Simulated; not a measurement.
MgCl$_{2}$: which shells make which states

```
Mg Cl
1.0
     3.64100    0.00000    0.00000
    -1.82050    3.15320    0.00000
     0.00000    0.00000    5.92700
Mg Cl
1 2
Cartesian
  0.0000 0.0000 0.0000
  0.0000 2.1021 1.3632
  1.8205 1.0511 4.5638
```

Atom numbers follow the list: Mg1, Cl2, Cl3.

The cell is COD entry 8103685, as deposited and not checked against the literature; nothing was relaxed.

Computed with an electronic-structure code, DFT, PBE, all-electron LAPW, scalar-relativistic.

Numerical set-up: a Γ-centred 8×8×4 k mesh, Fermi–Dirac smearing of 0.03 eV, basis error target 0.5 meV/atom, no spin polarisation.

Weights are projections on a minimal set of Löwdin-orthogonalised atomic shells, summed over atoms of an element; the rest lies outside that basis, and weights on diffuse cation s shells are inflated where empty shells are missing from it. Energies are in eV from the valence-band top.

Points: A (0.000, 0.000, 0.500), M (0.500, 0.000, 0.000).

```json
{"state": "A, -13.70 eV", "character": "?"}
{"state": "A, -13.14 eV", "character": "Cl 3s 99 %"}
{"state": "A, -2.44 eV", "character": "?"}
{"state": "A, -1.05 eV", "character": "?"}
{"state": "A, -0.65 eV (×2)", "character": "Cl 3p 99 %"}
{"state": "A, -0.33 eV (×2)", "character": "Cl 3p 99 %"}
{"state": "M, -13.09 eV", "character": "Cl 3s 99 %"}
{"state": "M, -12.87 eV", "character": "?"}
{"state": "M, -3.36 eV", "character": "Cl 3p 80 %, Mg 3s 18 %"}
{"state": "M, -2.68 eV", "character": "Cl 3p 97 %"}
{"state": "M, -1.49 eV", "character": "Cl 3p 98 %"}
{"state": "M, -1.40 eV", "character": "Cl 3p 98 %"}
{"state": "M, -0.72 eV", "character": "Cl 3p 99 %"}
{"state": "M, -0.58 eV", "character": "Cl 3p 99 %"}
```

Give the missing entry: row "M, -12.87 eV", column "character".

Cl 3s 97 %.

Give the missing entry: row "A, -2.44 eV", column "character".

Cl 3p 81 %, Mg 3s 10 %, Cl 3s 8 %.

What belongs in the row "A, -13.70 eV", column "character"?

Cl 3s 75 %, Mg 3s 24 %.

What belongs in the row "A, -1.05 eV", column "character"?

Cl 3p 100 %.

Run time: the run behind this (3 atoms in its input) took 11 s of wall time on one thread (processor not recorded). The program was a development build.
